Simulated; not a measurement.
# A bilayer of two SnS₂ sheets: a line through an energy map

Method: DFT PBE+D3(BJ), scalar-relativistic, plane waves, PAW.

**1. The structure to begin with**

Symmetry: C2/m, No. 12, monoclinic system. The conventional cell has a = 6.348 Å, b = 3.665 Å, c = 23.437 Å, α = 90.00°, β = 90.00°, γ = 90.00°. Around S (site symmetry m) lie 3 Sn at 2.58 Å. Sn (site symmetry m) has 6 S at 2.58 Å as nearest neighbours.

Coordinates:

```cif
data_structure
_symmetry_space_group_name_H-M 'P 1'
_symmetry_Int_Tables_number 1
_cell_length_a 3.6648
_cell_length_b 3.6648
_cell_length_c 23.4366
_cell_angle_alpha 90.000
_cell_angle_beta 90.000
_cell_angle_gamma 120.000
_cell_volume 272.60
loop_
_atom_site_label
_atom_site_type_symbol
_atom_site_fract_x
_atom_site_fract_y
_atom_site_fract_z
_atom_site_occupancy
S1 S 0.33333 0.66667 0.19201 1
Sn1 Sn 0.00000 0.00000 0.25533 1
S2 S 0.66667 0.33333 0.31866 1
S3 S 0.11111 0.88889 0.44410 1
Sn2 Sn 0.77778 0.22222 0.50743 1
S4 S 0.44444 0.55556 0.57076 1
```

This is the start of the line's first point, built on a substrate relaxed beforehand with the same method.

**2. The scan**

Atoms count from 1 in the order of the input.

The upper layer of a bilayer is slid along a line and lifted, both layers rigid.

- slide of the upper layer along the long diagonal of the hexagonal surface cell, from S4 above S3: 9 values from 0.00 to 5.64 Å, periodic
- distance between the facing planes of atoms: 6 values from 2.94 to 4.74 Å

Nothing else is relaxed. Energies count from the two layers apart. Points are written as (first, second).

**3. The run at (2.82 Å, 2.94 Å)**

The cell repeats along c, and a dipole correction in the vacuum removes the field between the copies.

The input, input.yaml:

```yaml
crystal:
  lattice:
    - [3.664784529, 0.0, 0.0]
    - [-1.8323922645, 3.1737965015, 0.0]
    - [0.0, 0.0, 23.4366472095]
  atoms:
    - { symbol: S, position: [0.3333333333, 0.6666666667, 0.1920069863] }
    - { symbol: Sn, position: [0.0, 0.0, 0.2553335274] }
    - { symbol: S, position: [0.6666666667, 0.3333333333, 0.3186600685] }
    - { symbol: S, position: [1.1111111111, -0.1111111111, 0.4441046329] }
    - { symbol: Sn, position: [0.7777777778, -0.7777777778, 0.507431174] }
    - { symbol: S, position: [1.4444444444, -0.4444444444, 0.570757715] }
basis:
  ecutwfc: 420
kpoints:
  mp_grid: { grid: [9, 9, 1] }
hamiltonian:
  xc: pbe
  dispersion: d3bj
scf:
  occupations: { method: gaussian, width: 0.05 }
output:
  forces: true
  eigenvalues: true
efield:
  axis: 3
  dipole_correction: true
  ramp_width: 0.04
```

On the command line:

```console
dft run input.yaml --threads 1 --pin off --max-ram 3072MiB --backend cpu --events-out ev --progress --plain --runs-dir out
```

What time and memory should one allow on 1 thread of Arm Neoverse V2, shared host?

About 20 s, with a peak of 0.48 GiB.
